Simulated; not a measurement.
**TiVCN under changes of volume**

One of the cells (9.383 Å³/atom); the others are scaled copies at fixed shape and fractional positions:

```
V Ti N C
1.0
     1.48770    0.85893    4.89541
    -1.48770    0.85893    4.89541
     0.00000   -1.71785    4.89541
V Ti N C
1 1 1 1
Direct
  0.25267 0.25267 0.25267
  0.74826 0.74826 0.74826
  0.50152 0.50152 0.50152
  0.99756 0.99756 0.99756
```

The cell comes from a database or a generator and needn't be the stable form of this composition.

- Program: an electronic-structure code
- Functional: PBEsol
- Potentials or basis: all-electron LAPW, scalar-relativistic
- Cutoff: 339 eV (chosen from the basis error)
- Basis error allowed: 0.001 eV/atom
- k mesh: 10 × 10 × 10
- Occupations: fermi-dirac, width 0.05 eV
- Spin: collinear spin, ferromagnetic start
- Starting moments: [2.0, 1.0, 0.0, 0.0] μB

```csv
volume (Å³/atom),energy over the lowest point (meV/atom),pressure (GPa),largest force (eV/Å)
8.820,?,?,?
9.008,0.00,1.9,0.168
9.196,1.52,-4.3,0.125
9.383,10.01,-10.0,0.088
9.571,24.76,-15.0,0.053
9.759,45.12,-19.6,0.056
9.946,70.54,-23.7,0.104
```

**Question.** What does the run at 8.820 Å³/atom give?

**Answer.** Energy over the lowest point 6.23 meV/atom; pressure 8.9 GPa; largest force 0.234 eV/Å.

Worked out: A Birch-Murnaghan fit of order 3 (a polynomial in V^(-2/3)) to the other rows has its minimum at 9.06 Å³/atom with B0 = V·E''(V) = 307 GPa and B' = 4.0 at fixed shape and positions, which overstates the stiffness. It gives 6.14 meV/atom at 8.820 Å³/atom, against the run's 6.23, and -dE/dV = 8.8 GPa, against 8.9.

Energies are extrapolated to zero smearing.

Caveats: the starting moments weren't kept.

The runs don't all hold the same shells in valence.

Time and hardware: 7 timed runs behind this (PBEsol single point; inputs of 4 atoms) took 70 to 77 s of wall time each (median 74 s), on 4 threads of Arm Neoverse V1. Launch command: `dft run input.yaml --threads 4 --pin off --max-ram 12288MiB --backend cpu --events-out ev --progress --plain --runs-dir out`. The hosts were shared, so the times are rough. The program was a development build.
